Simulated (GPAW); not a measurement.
# Co3Mo in GPAW: the effect of starting spin order

The system is Co3Mo.

```xyz
4
Lattice="3.5627 0.0000 0.0000 0.0000 3.5627 0.0000 0.0000 0.0000 3.5627" Properties=species:S:1:pos:R:3 pbc="T T T"
Mo    0.0000    0.0000    0.0000
Co    0.0000    1.7813    1.7813
Co    1.7813    0.0000    1.7813
Co    1.7813    1.7813    0.0000
```

The cell comes from a database or a generator and needn't be the stable form of this composition.

Alike in all runs:

* Program: GPAW 26.7.0
* Task: single point
* Functional: PBEsol
* Potentials or basis: PAW data sets generated in the run's folder for this functional
* Cutoff: 600 eV
* Basis: pw
* k mesh: 8 × 8 × 8
* Occupations: fermi-dirac, width 0.05 eV

Task: One run gave: energy over the lowest run 1.2 meV/atom; final net moment 0.00 μB; final largest site moment 0.00 μB. Which starting spin order did it use?
A. afm larger moments
B. nm
C. fm
D. fm  larger moments
E. afm

Result: B.

| starting spin order | spin | starting moments | energy over the lowest run (meV/atom) | final net moment (μB) | final largest site moment (μB) |
| --- | --- | --- | --- | --- | --- |
| nm | no spin polarisation | - | 1.2 | 0.00 | 0.00 |
| fm | collinear spin, ferromagnetic start | [1.0, 2.0, 2.0, 2.0] μB | 0.0 | 0.49 | 0.21 |
| afm | collinear spin, antiferromagnetic start | [1.0, -2.0, 2.0, -2.0] μB | 0.0 | -0.49 | 0.21 |
| fm  larger moments | collinear spin, ferromagnetic start | [2.5, 3.5, 3.5, 3.5] μB | 0.0 | 0.49 | 0.21 |
| afm larger moments | collinear spin, antiferromagnetic start | [2.5, -3.5, 3.5, -3.5] μB | 0.0 | -0.49 | 0.21 |

Cost: 5 timed runs behind this (PBEsol single point; inputs of 4 atoms) took 31 s to 3.3 min of wall time each (median 95 s), on one thread of Intel Xeon 6975P-C (Granite Rapids). The hosts were shared, so the times are rough.
